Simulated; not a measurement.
## Calculated with an electronic-structure code: Cs₂SiF₆, relaxation

The input file (plane waves):

```yaml
crystal:
  lattice:
    - [0.0, 4.434684, 4.434684]
    - [4.434684, 0.0, 4.434684]
    - [4.434684, 4.434684, 0.0]
  atoms:
    - { symbol: Si, position: [0.0, 0.0, 0.0] }
    - { symbol: Cs, position: [0.25, 0.25, 0.25] }
    - { symbol: Cs, position: [0.75, 0.75, 0.75] }
    - { symbol: F, position: [0.79, 0.21, 0.21] }
    - { symbol: F, position: [0.21, 0.79, 0.21] }
    - { symbol: F, position: [0.21, 0.79, 0.79] }
    - { symbol: F, position: [0.79, 0.21, 0.79] }
    - { symbol: F, position: [0.21, 0.21, 0.79] }
    - { symbol: F, position: [0.79, 0.79, 0.21] }
  symmetry: { tolerance: 0.0003 }
kpoints:
  mp_grid: { grid: [5, 5, 5], shift: [0, 0, 0] }
magnetization:
  spin_polarized: false
scf:
  occupations: { method: fermi_dirac }
  lower_state_search: "off"
hamiltonian:
  pseudopotentials: { kind: paw }
  xc: pbe
basis:
  ecutwfc: 420
  fft_grid_basis: typed
relax:
  max_steps: 40
  cell: { p_target: 5.0 }
output:
  forces: true
  stress: true
  eigenvalues: true
  bader: true
  populations: true
  elf: true
  write_potential: true
  volumetric_format: npy
  dos:
    e_range: [-12, 8]
    de: 0.05
    projected: { site_lists: { Cs: [Cs], F: [F], Si: [Si] } }
checkpoint:
  read: saved_state
```

Run with:

```bash
dft run input.yaml --threads 2 --pin off --max-ram 3584MiB --backend cpu --events-out ev --progress --plain --runs-dir out
```

Origin of the cell: a database entry, scaled a little.

The smearing width isn't typed, so it takes its default of 0.1 eV.

The saved state is a converged single point of the same cell.

Steps («new basis» is an SCF on plane waves selected anew at the same cell):

```
step  ΔH (meV/atom)  max force component (eV/Å)  P (GPa)  volume (Å³)  SCF iterations   step was
   1            0.0                       2.530    -6.43       174.43               5   accepted
   2         -116.7                       1.720     0.98       150.20               6   accepted
   3         -155.9                       1.003     7.80       157.98               7   accepted
   4         -167.2                       0.221     4.35       156.41               6   accepted
   5         -167.8                       0.008     4.97       156.66               5   accepted
   6         -165.2                       0.012     4.55       156.66               6  new basis
   7         -165.9                       0.005     5.11       154.81               5   accepted
   8         -165.8                       0.001     5.00       155.18               5   accepted
   9         -165.4                       0.000     4.96       155.18               5  new basis
```

Step 1, with forces in eV/Å:

```xyz
9
Lattice="0.000 4.435 4.435 4.435 0.000 4.435 4.435 4.435 0.000" Properties=species:S:1:pos:R:3:forces:R:3 pbc="T T T" step=1
Si    0.000    0.000    0.000    0.000    0.000    0.000
Cs    2.217    2.217    2.217    0.000    0.000    0.000
Cs    6.652    6.652    6.652    0.000    0.000    0.000
F     1.863    4.435    4.435   -2.530    0.000    0.000
F     4.435    1.863    4.435    0.000   -2.530    0.000
F     7.007    4.435    4.435    2.530    0.000    0.000
F     4.435    7.007    4.435    0.000    2.530    0.000
F     4.435    4.435    1.863    0.000    0.000   -2.530
F     4.435    4.435    7.007    0.000    0.000    2.530
```

Step 2, with forces in eV/Å:

```xyz
9
Lattice="0.000 4.219 4.219 4.219 0.000 4.219 4.219 4.219 0.000" Properties=species:S:1:pos:R:3:forces:R:3 pbc="T T T" step=2
Si    0.000    0.000    0.000    0.000    0.000    0.000
Cs    2.110    2.110    2.110    0.000    0.000    0.000
Cs    6.329    6.329    6.329    0.000    0.000    0.000
F     1.791    4.219    4.219   -1.720    0.000    0.000
F     4.219    1.791    4.219    0.000   -1.720    0.000
F     6.647    4.219    4.219    1.720    0.000    0.000
F     4.219    6.647    4.219    0.000    1.720    0.000
F     4.219    4.219    1.791    0.000    0.000   -1.720
F     4.219    4.219    6.647    0.000    0.000    1.720
```

Step 3, with forces in eV/Å:

```xyz
9
Lattice="0.000 4.291 4.291 4.291 0.000 4.291 4.291 4.291 0.000" Properties=species:S:1:pos:R:3:forces:R:3 pbc="T T T" step=3
Si    0.000    0.000    0.000    0.000    0.000    0.000
Cs    2.145    2.145    2.145    0.000    0.000    0.000
Cs    6.436    6.436    6.436    0.000    0.000    0.000
F     1.679    4.291    4.291    1.003    0.000    0.000
F     4.291    1.679    4.291    0.000    1.003    0.000
F     6.902    4.291    4.291   -1.003    0.000    0.000
F     4.291    6.902    4.291    0.000   -1.003    0.000
F     4.291    4.291    1.679    0.000    0.000    1.003
F     4.291    4.291    6.902    0.000    0.000   -1.003
```

Step 4, with forces in eV/Å:

```xyz
9
Lattice="0.000 4.276 4.276 4.276 0.000 4.276 4.276 4.276 0.000" Properties=species:S:1:pos:R:3:forces:R:3 pbc="T T T" step=4
Si    0.000    0.000    0.000    0.000    0.000    0.000
Cs    2.138    2.138    2.138    0.000    0.000    0.000
Cs    6.415    6.415    6.415    0.000    0.000    0.000
F     1.722    4.276    4.276   -0.221    0.000    0.000
F     4.276    1.722    4.276    0.000   -0.221    0.000
F     6.831    4.276    4.276    0.221    0.000    0.000
F     4.276    6.831    4.276    0.000    0.221    0.000
F     4.276    4.276    1.722    0.000    0.000   -0.221
F     4.276    4.276    6.831    0.000    0.000    0.221
```

Step 6, with forces in eV/Å:

```xyz
9
Lattice="0.000 4.279 4.279 4.279 0.000 4.279 4.279 4.279 0.000" Properties=species:S:1:pos:R:3:forces:R:3 pbc="T T T" step=6
Si    0.000    0.000    0.000    0.000    0.000    0.000
Cs    2.139    2.139    2.139    0.000    0.000    0.000
Cs    6.418    6.418    6.418    0.000    0.000    0.000
F     1.714    4.279    4.279   -0.012    0.000    0.000
F     4.279    1.714    4.279    0.000   -0.012    0.000
F     6.844    4.279    4.279    0.012    0.000    0.000
F     4.279    6.844    4.279    0.000    0.012    0.000
F     4.279    4.279    1.714    0.000    0.000   -0.012
F     4.279    4.279    6.844    0.000    0.000    0.012
```

Step 7, with forces in eV/Å:

```xyz
9
Lattice="0.000 4.262 4.262 4.262 0.000 4.262 4.262 4.262 0.000" Properties=species:S:1:pos:R:3:forces:R:3 pbc="T T T" step=7
Si    0.000    0.000    0.000    0.000    0.000    0.000
Cs    2.131    2.131    2.131    0.000    0.000    0.000
Cs    6.393    6.393    6.393    0.000    0.000    0.000
F     1.713    4.262    4.262    0.005    0.000    0.000
F     4.262    1.713    4.262    0.000    0.005    0.000
F     6.811    4.262    4.262   -0.005    0.000    0.000
F     4.262    6.811    4.262    0.000   -0.005    0.000
F     4.262    4.262    1.713    0.000    0.000    0.005
F     4.262    4.262    6.811    0.000    0.000   -0.005
```

Step 9, with forces in eV/Å:

```xyz
9
Lattice="0.000 4.265 4.265 4.265 0.000 4.265 4.265 4.265 0.000" Properties=species:S:1:pos:R:3:forces:R:3 pbc="T T T" step=9
Si    0.000    0.000    0.000    0.000    0.000    0.000
Cs    2.133    2.133    2.133    0.000    0.000    0.000
Cs    6.398    6.398    6.398    0.000    0.000    0.000
F     1.713    4.265    4.265    0.000    0.000    0.000
F     4.265    1.713    4.265    0.000    0.000    0.000
F     6.817    4.265    4.265    0.000    0.000    0.000
F     4.265    6.817    4.265    0.000    0.000    0.000
F     4.265    4.265    1.713    0.000    0.000    0.000
F     4.265    4.265    6.817    0.000    0.000    0.000
```

```yaml
Enthalpy_lowered_by: 165.4 meV/atom
Volume_change: -11.04 %
Final_pressure: 4.96 GPa
Relaxation_steps_listed: 9
Gap_on_the_mesh: 7.82 eV
```

Caveats: the database entry stands far from equilibrium and may be faulty; the relaxation held the start's symmetry, so the end may be a saddle point.

Time: 46 s on 2 threads of Arm Neoverse V1, on a shared host, peak memory 0.49 GiB, from a saved density.
